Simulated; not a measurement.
## Property card for CrTe₂

The calculation used an electronic-structure code, DFT PBE+D3(BJ), scalar-relativistic, plane waves, PAW.

Plane waves to 420 eV, a k mesh through Γ of 12×12×8 on the computed 3-atom cell and Gaussian smearing (0.10 eV); collinear spin from starting moments 2.85 -0.14 -0.14 μB.

The structure is relaxed at this level of theory with its symmetry kept. Whether it is the stable form of this composition wasn't checked.

The structure is trigonal, space group P-3m1 (No. 164). The conventional cell has a = 3.748 Å, b = 3.748 Å, c = 5.934 Å, α = 90.00°, β = 90.00°, γ = 120.00°. Cr (site symmetry -3m) is surrounded by 6 Te at 2.66 Å. Around Te (site symmetry 3m) lie 3 Cr at 2.66 Å.

```json
{
  "Volume per atom": "24.07 Å³",
  "Kohn–Sham band gap": "none (metal)",
  "Density of states at the Fermi level": "1.45 states/eV per cell",
  "Löwdin character within 0.5 eV of the Fermi level": "Te 5p 53 %, Cr 3d 41 %",
  "Bader charges (e)": "Cr (1 in the cell) 0.79, Te (2 in the cell) -0.39",
  "Total moment": "2.40 μB per cell",
  "Site moments (μB; atoms counted from 1 over the whole cell)": "Cr (atom 1) 2.59, Te (atom 2) -0.13, Te (atom 3) -0.13"
}
```

Spin-orbit coupling is left out, which matters for the bands of heavy elements. The cell holds one magnetic atom, so it can only be ferromagnetic; an antiferromagnetic order may lie lower.

Only this magnetic start was tried.

Cost: 1 run of about 2 core-minutes, on Arm Neoverse V1 (shared hosts).